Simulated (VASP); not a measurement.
# NbRu3 (Pm-3m) in VASP: a series of runs, part 2 of 4

VASP 6.6.1. Earlier steps stand in the parts before.

### Step 8. Equation of state, r2SCAN, 14.22 Å³/atom

INCAR reads:

```
ADDGRID = False
ALGO = Normal
EDIFF = 1E-6
ENCUT = 350
ISIF = 2
ISMEAR = 1
LASPH = True
LCHARG = False
LMIXTAU = True
LREAL = False
LWAVE = False
METAGGA = R2SCAN
NELM = 100
PREC = Accurate
SIGMA = 0.15
```

KPOINTS reads:

```
k-points
0
Gamma
  5 5 5
```

POSCAR reads:

```
NbRu3
1.0
    3.8458647614      0.0000000000      0.0000000000
    0.0000000000      3.8458647614      0.0000000000
    0.0000000000      0.0000000000      3.8458647614
Ru Nb
3 1
Direct
    0.5000000000      0.0000000000      0.5000000000
    0.5000000000      0.5000000000      0.0000000000
    0.0000000000      0.5000000000      0.5000000000
    0.0000000000      0.0000000000      0.0000000000
```

On the command line:

```
$ cat potpaw_PBE.64/Ru_pv/POTCAR potpaw_PBE.64/Nb_sv/POTCAR > POTCAR
$ mpirun -np 1 vasp_std > vasp.out
```

Run time: 42 s. Hardware: 1 thread of Intel Xeon Platinum 8259CL at 2.50GHz (Skylake/Cascade Lake), shared host; peak memory 0.14 GiB.

The run converged, but some of its settings lie outside the range that counts as converged, so its numbers aren't taken as properties of the crystal.

What came out:

* Free energy: -101.6572 eV
* Pressure: 6.2 GPa
* Band gap on the k mesh: none (metal or under the smearing width)

Caveat: the cutoff is under 1.25 times the usual one of these potentials, so pressure, stress and relaxed cells hold a basis-set (Pulay) error; the PAW data sets were made with another functional, which shifts forces and pressure a little.

### Step 9. Equation of state, r2SCAN, 15.10 Å³/atom

INCAR is that of step 8.

KPOINTS is that of step 8.

POSCAR reads:

```
NbRu3
1.0
    3.9235799373      0.0000000000      0.0000000000
    0.0000000000      3.9235799373      0.0000000000
    0.0000000000      0.0000000000      3.9235799373
Ru Nb
3 1
Direct
    0.5000000000      0.0000000000      0.5000000000
    0.5000000000      0.5000000000      0.0000000000
    0.0000000000      0.5000000000      0.5000000000
    0.0000000000      0.0000000000      0.0000000000
```

Potentials or basis: VASP PAW PBE potentials, release 64 (Ru_pv, Nb_sv).

On the command line:

```
$ cat potpaw_PBE.64/Ru_pv/POTCAR potpaw_PBE.64/Nb_sv/POTCAR > POTCAR
$ mpirun -np 1 vasp_std > vasp.out
```

Run time: 45 s. Hardware: 1 thread of Intel Xeon Platinum 8259CL at 2.50GHz (Skylake/Cascade Lake), shared host; peak memory 0.14 GiB.

These settings aren't checked as converged: the numbers below hold their error.

What came out:

* Free energy: -101.6272 eV
* Pressure: -10.6 GPa
* Band gap on the k mesh: none (metal or under the smearing width)

Caveat: the cutoff is under 1.25 times the usual one of these potentials, so pressure, stress and relaxed cells hold a basis-set (Pulay) error; the PAW data sets were made with another functional, which shifts forces and pressure a little.

### Step 10. Equation of state, r2SCAN, 14.22 Å³/atom

Changes to INCAR since step 9:

```diff
@@ -3,3 +3,3 @@
 EDIFF = 1E-6
-ENCUT = 350
+ENCUT = 450
 ISIF = 2
```

KPOINTS is that of step 9.

POSCAR reads:

```
NbRu3
1.0
    3.8458647614      0.0000000000      0.0000000000
    0.0000000000      3.8458647614      0.0000000000
    0.0000000000      0.0000000000      3.8458647614
Ru Nb
3 1
Direct
    0.5000000000      0.0000000000      0.5000000000
    0.5000000000      0.5000000000      0.0000000000
    0.0000000000      0.5000000000      0.5000000000
    0.0000000000      0.0000000000      0.0000000000
```

On the command line:

```
$ cat potpaw_PBE.64/Ru_pv/POTCAR potpaw_PBE.64/Nb_sv/POTCAR > POTCAR
$ mpirun -np 1 vasp_std > vasp.out
```

It took 81 s on 1 thread of Intel Xeon Platinum 8259CL at 2.50GHz (Skylake/Cascade Lake), shared host; peak memory 0.16 GiB.

These settings aren't checked as converged: the numbers below hold their error.

What came out:

```yaml
Free_energy: -101.6430 eV
Pressure: 7.1 GPa
Band_gap_on_the_k_mesh: none (metal or under the smearing width)
```

Caveat: the PAW data sets were made with another functional, which shifts forces and pressure a little.

### Step 11. Equation of state, r2SCAN, 15.10 Å³/atom

INCAR is that of step 10.

KPOINTS is that of step 10.

POSCAR reads:

```
NbRu3
1.0
    3.9235799373      0.0000000000      0.0000000000
    0.0000000000      3.9235799373      0.0000000000
    0.0000000000      0.0000000000      3.9235799373
Ru Nb
3 1
Direct
    0.5000000000      0.0000000000      0.5000000000
    0.5000000000      0.5000000000      0.0000000000
    0.0000000000      0.5000000000      0.5000000000
    0.0000000000      0.0000000000      0.0000000000
```

On the command line:

```
$ cat potpaw_PBE.64/Ru_pv/POTCAR potpaw_PBE.64/Nb_sv/POTCAR > POTCAR
$ mpirun -np 1 vasp_std > vasp.out
```

Run time: 82 s. Hardware: 1 thread of Intel Xeon Platinum 8259CL at 2.50GHz (Skylake/Cascade Lake), shared host; peak memory 0.16 GiB.

The run converged, but some of its settings lie outside the range that counts as converged, so its numbers aren't taken as properties of the crystal.

What came out:

- Free energy: -101.6095 eV
- Pressure: -9.8 GPa
- Band gap on the k mesh: none (metal or under the smearing width)

Caveat: the PAW data sets were made with another functional, which shifts forces and pressure a little.

### Step 12. Equation of state, r2SCAN, 14.22 Å³/atom

Changes to INCAR since step 11:

```diff
@@ -3,3 +3,3 @@
 EDIFF = 1E-6
-ENCUT = 450
+ENCUT = 550
 ISIF = 2
```

KPOINTS is that of step 11.

POSCAR reads:

```
NbRu3
1.0
    3.8458647614      0.0000000000      0.0000000000
    0.0000000000      3.8458647614      0.0000000000
    0.0000000000      0.0000000000      3.8458647614
Ru Nb
3 1
Direct
    0.5000000000      0.0000000000      0.5000000000
    0.5000000000      0.5000000000      0.0000000000
    0.0000000000      0.5000000000      0.5000000000
    0.0000000000      0.0000000000      0.0000000000
```

Potentials or basis: VASP PAW PBE potentials, release 64 (Ru_pv, Nb_sv).

On the command line:

```
$ cat potpaw_PBE.64/Ru_pv/POTCAR potpaw_PBE.64/Nb_sv/POTCAR > POTCAR
$ mpirun -np 1 vasp_std > vasp.out
```

It took 90 s on 1 thread of Intel Xeon Platinum 8259CL at 2.50GHz (Skylake/Cascade Lake), shared host; peak memory 0.18 GiB.

These settings aren't checked as converged: the numbers below hold their error.

What came out:

| Quantity | Value |
| --- | --- |
| Free energy | -101.6432 eV |
| Pressure | 7.3 GPa |
| Band gap on the k mesh | none (metal or under the smearing width) |

Caveat: the PAW data sets were made with another functional, which shifts forces and pressure a little.

### Step 13. Equation of state, r2SCAN, 15.10 Å³/atom

INCAR is that of step 12.

KPOINTS is that of step 12.

POSCAR reads:

```
NbRu3
1.0
    3.9235799373      0.0000000000      0.0000000000
    0.0000000000      3.9235799373      0.0000000000
    0.0000000000      0.0000000000      3.9235799373
Ru Nb
3 1
Direct
    0.5000000000      0.0000000000      0.5000000000
    0.5000000000      0.5000000000      0.0000000000
    0.0000000000      0.5000000000      0.5000000000
    0.0000000000      0.0000000000      0.0000000000
```

On the command line:

```
$ cat potpaw_PBE.64/Ru_pv/POTCAR potpaw_PBE.64/Nb_sv/POTCAR > POTCAR
$ mpirun -np 1 vasp_std > vasp.out
```

Wall time 94 s (1 thread of Intel Xeon Platinum 8259CL at 2.50GHz (Skylake/Cascade Lake), shared host); peak memory 0.17 GiB.

The run converged, but some of its settings lie outside the range that counts as converged, so its numbers aren't taken as properties of the crystal.

What came out:

| Quantity | Value |
| --- | --- |
| Free energy | -101.6085 eV |
| Pressure | -9.6 GPa |
| Band gap on the k mesh | none (metal or under the smearing width) |

Caveat: the PAW data sets were made with another functional, which shifts forces and pressure a little.

### Step 14. Equation of state, r2SCAN, 14.22 Å³/atom

Changes to INCAR since step 13:

```diff
@@ -3,3 +3,3 @@
 EDIFF = 1E-6
-ENCUT = 550
+ENCUT = 250
 ISIF = 2
```

KPOINTS reads:

```
k-points
0
Gamma
  8 8 8
```

POSCAR reads:

```
NbRu3
1.0
    3.8458647614      0.0000000000      0.0000000000
    0.0000000000      3.8458647614      0.0000000000
    0.0000000000      0.0000000000      3.8458647614
Ru Nb
3 1
Direct
    0.5000000000      0.0000000000      0.5000000000
    0.5000000000      0.5000000000      0.0000000000
    0.0000000000      0.5000000000      0.5000000000
    0.0000000000      0.0000000000      0.0000000000
```

On the command line:

```
$ cat potpaw_PBE.64/Ru_pv/POTCAR potpaw_PBE.64/Nb_sv/POTCAR > POTCAR
$ mpirun -np 1 vasp_std > vasp.out
```

Wall time 90 s (1 thread of Intel Xeon Platinum 8259CL at 2.50GHz (Skylake/Cascade Lake), shared host); peak memory 0.14 GiB.

The run converged, but a check on its numbers failed (symmetry, net force, bounds or a known fault of this set-up), so they aren't taken as properties of the crystal.

Caveat: the cutoff lies under the usual one of these potentials, so the numbers hold a large basis-set error; the PAW data sets were made with another functional, which shifts forces and pressure a little.

### Step 15. Equation of state, r2SCAN, 15.10 Å³/atom

INCAR is that of step 14.

KPOINTS is that of step 14.

POSCAR reads:

```
NbRu3
1.0
    3.9235799373      0.0000000000      0.0000000000
    0.0000000000      3.9235799373      0.0000000000
    0.0000000000      0.0000000000      3.9235799373
Ru Nb
3 1
Direct
    0.5000000000      0.0000000000      0.5000000000
    0.5000000000      0.5000000000      0.0000000000
    0.0000000000      0.5000000000      0.5000000000
    0.0000000000      0.0000000000      0.0000000000
```

Potentials or basis: VASP PAW PBE potentials, release 64 (Ru_pv, Nb_sv).

On the command line:

```
$ cat potpaw_PBE.64/Ru_pv/POTCAR potpaw_PBE.64/Nb_sv/POTCAR > POTCAR
$ mpirun -np 1 vasp_std > vasp.out
```

Wall time 91 s (1 thread of Intel Xeon Platinum 8259CL at 2.50GHz (Skylake/Cascade Lake), shared host); peak memory 0.14 GiB.

The run converged, but a check on its numbers failed (symmetry, net force, bounds or a known fault of this set-up), so they aren't taken as properties of the crystal.

Caveat: the cutoff lies under the usual one of these potentials, so the numbers hold a large basis-set error; the PAW data sets were made with another functional, which shifts forces and pressure a little.

### Step 16. Equation of state, r2SCAN, 14.22 Å³/atom

Changes to INCAR since step 15:

```diff
@@ -3,3 +3,3 @@
 EDIFF = 1E-6
-ENCUT = 250
+ENCUT = 700
 ISIF = 2
```

KPOINTS reads:

```
k-points
0
Gamma
  5 5 5
```

POSCAR reads:

```
NbRu3
1.0
    3.8458647614      0.0000000000      0.0000000000
    0.0000000000      3.8458647614      0.0000000000
    0.0000000000      0.0000000000      3.8458647614
Ru Nb
3 1
Direct
    0.5000000000      0.0000000000      0.5000000000
    0.5000000000      0.5000000000      0.0000000000
    0.0000000000      0.5000000000      0.5000000000
    0.0000000000      0.0000000000      0.0000000000
```

On the command line:

```
$ cat potpaw_PBE.64/Ru_pv/POTCAR potpaw_PBE.64/Nb_sv/POTCAR > POTCAR
$ mpirun -np 1 vasp_std > vasp.out
```

It took 1.7 min on 1 thread of Intel Xeon Platinum 8259CL at 2.50GHz (Skylake/Cascade Lake), shared host; peak memory 0.22 GiB.

The run converged, but some of its settings lie outside the range that counts as converged, so its numbers aren't taken as properties of the crystal.

What came out:

* Free energy: -101.6356 eV
* Pressure: 7.3 GPa
* Band gap on the k mesh: none (metal or under the smearing width)

Caveat: the PAW data sets were made with another functional, which shifts forces and pressure a little.

### Step 17. Equation of state, r2SCAN, 15.10 Å³/atom

INCAR is that of step 16.

KPOINTS is that of step 16.

POSCAR reads:

```
NbRu3
1.0
    3.9235799373      0.0000000000      0.0000000000
    0.0000000000      3.9235799373      0.0000000000
    0.0000000000      0.0000000000      3.9235799373
Ru Nb
3 1
Direct
    0.5000000000      0.0000000000      0.5000000000
    0.5000000000      0.5000000000      0.0000000000
    0.0000000000      0.5000000000      0.5000000000
    0.0000000000      0.0000000000      0.0000000000
```

On the command line:

```
$ cat potpaw_PBE.64/Ru_pv/POTCAR potpaw_PBE.64/Nb_sv/POTCAR > POTCAR
$ mpirun -np 1 vasp_std > vasp.out
```

Wall time 1.9 min (1 thread of Intel Xeon Platinum 8259CL at 2.50GHz (Skylake/Cascade Lake), shared host); peak memory 0.22 GiB.

The run converged, but some of its settings lie outside the range that counts as converged, so its numbers aren't taken as properties of the crystal.

Results:

| Quantity | Value |
| --- | --- |
| Free energy | -101.6006 eV |
| Pressure | -9.6 GPa |
| Band gap on the k mesh | none (metal or under the smearing width) |

Caveat: the PAW data sets were made with another functional, which shifts forces and pressure a little.

### Step 18. Equation of state, r2SCAN, 14.22 Å³/atom

Changes to INCAR since step 17:

```diff
@@ -3,3 +3,3 @@
 EDIFF = 1E-6
-ENCUT = 700
+ENCUT = 300
 ISIF = 2
```

KPOINTS reads:

```
k-points
0
Gamma
  8 8 8
```

POSCAR reads:

```
NbRu3
1.0
    3.8458647614      0.0000000000      0.0000000000
    0.0000000000      3.8458647614      0.0000000000
    0.0000000000      0.0000000000      3.8458647614
Ru Nb
3 1
Direct
    0.5000000000      0.0000000000      0.5000000000
    0.5000000000      0.5000000000      0.0000000000
    0.0000000000      0.5000000000      0.5000000000
    0.0000000000      0.0000000000      0.0000000000
```

Potentials or basis: VASP PAW PBE potentials, release 64 (Ru_pv, Nb_sv).

On the command line:

```
$ cat potpaw_PBE.64/Ru_pv/POTCAR potpaw_PBE.64/Nb_sv/POTCAR > POTCAR
$ mpirun -np 1 vasp_std > vasp.out
```

It took 88 s on 1 thread of Intel Xeon Platinum 8259CL at 2.50GHz (Skylake/Cascade Lake), shared host; peak memory 0.16 GiB.

The run converged, but some of its settings lie outside the range that counts as converged, so its numbers aren't taken as properties of the crystal.

What came out:

- Free energy: -101.7851 eV
- Band gap on the k mesh: none (metal or under the smearing width)

Caveat: the cutoff is under 1.25 times the usual one of these potentials, so pressure, stress and relaxed cells hold a basis-set (Pulay) error; the PAW data sets were made with another functional, which shifts forces and pressure a little.

### Step 19. Equation of state, r2SCAN, 15.10 Å³/atom

INCAR is that of step 18.

KPOINTS is that of step 18.

POSCAR reads:

```
NbRu3
1.0
    3.9235799373      0.0000000000      0.0000000000
    0.0000000000      3.9235799373      0.0000000000
    0.0000000000      0.0000000000      3.9235799373
Ru Nb
3 1
Direct
    0.5000000000      0.0000000000      0.5000000000
    0.5000000000      0.5000000000      0.0000000000
    0.0000000000      0.5000000000      0.5000000000
    0.0000000000      0.0000000000      0.0000000000
```

On the command line:

```
$ cat potpaw_PBE.64/Ru_pv/POTCAR potpaw_PBE.64/Nb_sv/POTCAR > POTCAR
$ mpirun -np 1 vasp_std > vasp.out
```

It took 1.7 min on 1 thread of Intel Xeon Platinum 8259CL at 2.50GHz (Skylake/Cascade Lake), shared host; peak memory 0.16 GiB.

These settings aren't checked as converged: the numbers below hold their error.

Results:

| Quantity | Value |
| --- | --- |
| Free energy | -101.7509 eV |
| Band gap on the k mesh | none (metal or under the smearing width) |

Caveat: the cutoff is under 1.25 times the usual one of these potentials, so pressure, stress and relaxed cells hold a basis-set (Pulay) error; the PAW data sets were made with another functional, which shifts forces and pressure a little.

### Step 20. Equation of state, r2SCAN, 14.22 Å³/atom

Changes to INCAR since step 19:

```diff
@@ -3,3 +3,3 @@
 EDIFF = 1E-6
-ENCUT = 300
+ENCUT = 250
 ISIF = 2
```

KPOINTS reads:

```
k-points
0
Gamma
  9 9 9
```

POSCAR reads:

```
NbRu3
1.0
    3.8458647614      0.0000000000      0.0000000000
    0.0000000000      3.8458647614      0.0000000000
    0.0000000000      0.0000000000      3.8458647614
Ru Nb
3 1
Direct
    0.5000000000      0.0000000000      0.5000000000
    0.5000000000      0.5000000000      0.0000000000
    0.0000000000      0.5000000000      0.5000000000
    0.0000000000      0.0000000000      0.0000000000
```

On the command line:

```
$ cat potpaw_PBE.64/Ru_pv/POTCAR potpaw_PBE.64/Nb_sv/POTCAR > POTCAR
$ mpirun -np 1 vasp_std > vasp.out
```

Run time: 92 s. Hardware: 1 thread of Intel Xeon Platinum 8259CL at 2.50GHz (Skylake/Cascade Lake), shared host; peak memory 0.14 GiB.

The run converged, but a check on its numbers failed (symmetry, net force, bounds or a known fault of this set-up), so they aren't taken as properties of the crystal.

Caveat: the cutoff lies under the usual one of these potentials, so the numbers hold a large basis-set error; the PAW data sets were made with another functional, which shifts forces and pressure a little.

### Step 21. Equation of state, r2SCAN, 15.10 Å³/atom

INCAR is that of step 20.

KPOINTS is that of step 20.

POSCAR reads:

```
NbRu3
1.0
    3.9235799373      0.0000000000      0.0000000000
    0.0000000000      3.9235799373      0.0000000000
    0.0000000000      0.0000000000      3.9235799373
Ru Nb
3 1
Direct
    0.5000000000      0.0000000000      0.5000000000
    0.5000000000      0.5000000000      0.0000000000
    0.0000000000      0.5000000000      0.5000000000
    0.0000000000      0.0000000000      0.0000000000
```

Potentials or basis: VASP PAW PBE potentials, release 64 (Ru_pv, Nb_sv).

On the command line:

```
$ cat potpaw_PBE.64/Ru_pv/POTCAR potpaw_PBE.64/Nb_sv/POTCAR > POTCAR
$ mpirun -np 1 vasp_std > vasp.out
```

It took 100 s on 1 thread of Intel Xeon Platinum 8259CL at 2.50GHz (Skylake/Cascade Lake), shared host; peak memory 0.14 GiB.

The run converged, but a check on its numbers failed (symmetry, net force, bounds or a known fault of this set-up), so they aren't taken as properties of the crystal.

Caveat: the cutoff lies under the usual one of these potentials, so the numbers hold a large basis-set error; the PAW data sets were made with another functional, which shifts forces and pressure a little.

### Step 22. Equation of state, r2SCAN, 14.22 Å³/atom

Changes to INCAR since step 21:

```diff
@@ -3,3 +3,3 @@
 EDIFF = 1E-6
-ENCUT = 250
+ENCUT = 350
 ISIF = 2
```

KPOINTS reads:

```
k-points
0
Gamma
  8 8 8
```

POSCAR reads:

```
NbRu3
1.0
    3.8458647614      0.0000000000      0.0000000000
    0.0000000000      3.8458647614      0.0000000000
    0.0000000000      0.0000000000      3.8458647614
Ru Nb
3 1
Direct
    0.5000000000      0.0000000000      0.5000000000
    0.5000000000      0.5000000000      0.0000000000
    0.0000000000      0.5000000000      0.5000000000
    0.0000000000      0.0000000000      0.0000000000
```

On the command line:

```
$ cat potpaw_PBE.64/Ru_pv/POTCAR potpaw_PBE.64/Nb_sv/POTCAR > POTCAR
$ mpirun -np 1 vasp_std > vasp.out
```

Wall time 96 s (1 thread of Intel Xeon Platinum 8259CL at 2.50GHz (Skylake/Cascade Lake), shared host); peak memory 0.16 GiB.

These settings aren't checked as converged: the numbers below hold their error.

Results:

```yaml
Free_energy: -101.7452 eV
Pressure: 5.8 GPa
Band_gap_on_the_k_mesh: none (metal or under the smearing width)
```

Caveat: the cutoff is under 1.25 times the usual one of these potentials, so pressure, stress and relaxed cells hold a basis-set (Pulay) error; the PAW data sets were made with another functional, which shifts forces and pressure a little.

### Step 23. Equation of state, r2SCAN, 15.10 Å³/atom

INCAR is that of step 22.

KPOINTS is that of step 22.

POSCAR reads:

```
NbRu3
1.0
    3.9235799373      0.0000000000      0.0000000000
    0.0000000000      3.9235799373      0.0000000000
    0.0000000000      0.0000000000      3.9235799373
Ru Nb
3 1
Direct
    0.5000000000      0.0000000000      0.5000000000
    0.5000000000      0.5000000000      0.0000000000
    0.0000000000      0.5000000000      0.5000000000
    0.0000000000      0.0000000000      0.0000000000
```

On the command line:

```
$ cat potpaw_PBE.64/Ru_pv/POTCAR potpaw_PBE.64/Nb_sv/POTCAR > POTCAR
$ mpirun -np 1 vasp_std > vasp.out
```

Wall time 1.7 min (1 thread of Intel Xeon Platinum 8259CL at 2.50GHz (Skylake/Cascade Lake), shared host); peak memory 0.16 GiB.

The run converged, but some of its settings lie outside the range that counts as converged, so its numbers aren't taken as properties of the crystal.

Results:

| Quantity | Value |
| --- | --- |
| Free energy | -101.7075 eV |
| Pressure | -10.9 GPa |
| Band gap on the k mesh | none (metal or under the smearing width) |

Caveat: the cutoff is under 1.25 times the usual one of these potentials, so pressure, stress and relaxed cells hold a basis-set (Pulay) error; the PAW data sets were made with another functional, which shifts forces and pressure a little.

### Step 24. Equation of state, r2SCAN, 14.22 Å³/atom

Changes to INCAR since step 23:

```diff
@@ -3,3 +3,3 @@
 EDIFF = 1E-6
-ENCUT = 350
+ENCUT = 300
 ISIF = 2
```

KPOINTS reads:

```
k-points
0
Gamma
  9 9 9
```

POSCAR reads:

```
NbRu3
1.0
    3.8458647614      0.0000000000      0.0000000000
    0.0000000000      3.8458647614      0.0000000000
    0.0000000000      0.0000000000      3.8458647614
Ru Nb
3 1
Direct
    0.5000000000      0.0000000000      0.5000000000
    0.5000000000      0.5000000000      0.0000000000
    0.0000000000      0.5000000000      0.5000000000
    0.0000000000      0.0000000000      0.0000000000
```

Potentials or basis: VASP PAW PBE potentials, release 64 (Ru_pv, Nb_sv).

On the command line:

```
$ cat potpaw_PBE.64/Ru_pv/POTCAR potpaw_PBE.64/Nb_sv/POTCAR > POTCAR
$ mpirun -np 1 vasp_std > vasp.out
```

Wall time 97 s (1 thread of Intel Xeon Platinum 8259CL at 2.50GHz (Skylake/Cascade Lake), shared host); peak memory 0.16 GiB.

These settings aren't checked as converged: the numbers below hold their error.

Results:

- Free energy: -101.7494 eV
- Band gap on the k mesh: none (metal or under the smearing width)

Caveat: the cutoff is under 1.25 times the usual one of these potentials, so pressure, stress and relaxed cells hold a basis-set (Pulay) error; the PAW data sets were made with another functional, which shifts forces and pressure a little.

(Continued in part 3 of 4.)
